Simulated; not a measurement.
A first try at a test of the smearing width of Si, space group I4_1/amd, using the Python package of the program (0.2.0).

Notebook, run cell by cell (the value of a cell's last expression is shown):

```python
import csv

import dft as az

xtal = (
    az.Lattice.from_parameters(3.607459, 3.607459, 3.607459, alpha=97.80345, beta=97.80345, gamma=136.75657)
    .atom("Si", [0.25, 0.75, 0.5])
    .atom("Si", [0.5, 0.5, 0.0])
)

len(xtal.resolved().sites)
```

    2

```python
job = (
    xtal.calculation()
    .functional(az.Functional.PBE)
    .kpoints(12)
    .pseudopotentials("paw")
    .basis(420)
    .mixing("anderson", beta=1.5, ndim=2)
    .scf(max_iterations=70)
)
```

```python
rows = []
for value in [0.25, 0.15, 0.1, 0.05, 0.025]:
    rep = job.occupations("fermi_dirac", width=value).run(threads=1, backend="cpu").report
    rows.append((value, rep["free_energy_ev"] / len(rep["lattice"]["sites"]), rep["n_iterations"], rep["n_kpoints"]))

with open("smear.csv", "w", newline="") as handle:
    writer = csv.writer(handle)
    writer.writerow(["width (eV)", "F/atom (eV)", "iterations", "k-points"])
    writer.writerows([round(v, 5) if isinstance(v, float) else v for v in row] for row in rows)
```

    Traceback (most recent call last):
      File "<cell 3>", line 3, in <module>
        rep = job.occupations("fermi_dirac", width=value).run(threads=1, backend="cpu").report
              ~~~~~~~~~~~~~~~~~~~~~~~~~~~~~~~~~~~~~~~~~~~~~~~^^^^^^^^^^^^^^^^^^^^^^^^^^
      ...
    dft.RefusalError: invalid value for `scf.mixing.beta`: must be finite and in (0, 1]; got 1.5

Find the fault and give the corrected session.

The fault: the mixing step is too large. Mended:

```diff
--- before
+++ after
@@
     .basis(420)
-    .mixing("anderson", beta=1.5, ndim=2)
     .scf(max_iterations=70)
```

Notebook, run cell by cell (the value of a cell's last expression is shown):

(earlier cells as before)

In [2]:
```python
job = (
    xtal.calculation()
    .functional(az.Functional.PBE)
    .kpoints(12)
    .pseudopotentials("paw")
    .basis(420)
    .scf(max_iterations=70)
)
```

In [3]:
```python
rows = []
for value in [0.25, 0.15, 0.1, 0.05, 0.025]:
    rep = job.occupations("fermi_dirac", width=value).run(threads=1, backend="cpu").report
    rows.append((value, rep["free_energy_ev"] / len(rep["lattice"]["sites"]), rep["n_iterations"], rep["n_kpoints"]))

with open("smear.csv", "w", newline="") as handle:
    writer = csv.writer(handle)
    writer.writerow(["width (eV)", "F/atom (eV)", "iterations", "k-points"])
    writer.writerows([round(v, 5) if isinstance(v, float) else v for v in row] for row in rows)
```

In [4]:
```python
for row in rows[:-1]:
    shift = 1000 * (row[1] - rows[-1][1])
    print(f"{row[0]}: {shift:+.2f} meV/atom" + ("  (within 5 meV)" if abs(shift) < 5 else ""))
```
```text
0.25: -36.41 meV/atom
0.15: -13.08 meV/atom
0.1: -5.66 meV/atom
0.05: -1.15 meV/atom  (within 5 meV)
```

`smear.csv`, as written:
```csv
width (eV),F/atom (eV),iterations,k-points
0.25,-635.55131,6,163
0.15,-635.52798,6,163
0.1,-635.52056,6,163
0.05,-635.51605,6,163
0.025,-635.5149,6,163
```

What to keep in mind:
- The smearing is wide enough that free energy and stress hold a thermal part of the electrons.
- The narrowest width needs the finest mesh, so the last row is no converged reference.
- This isn't the structure that Si takes at ambient conditions.
- The whole script took 10 s on 1 thread of Arm Neoverse V2, on a shared host, peak memory 0.35 GiB.
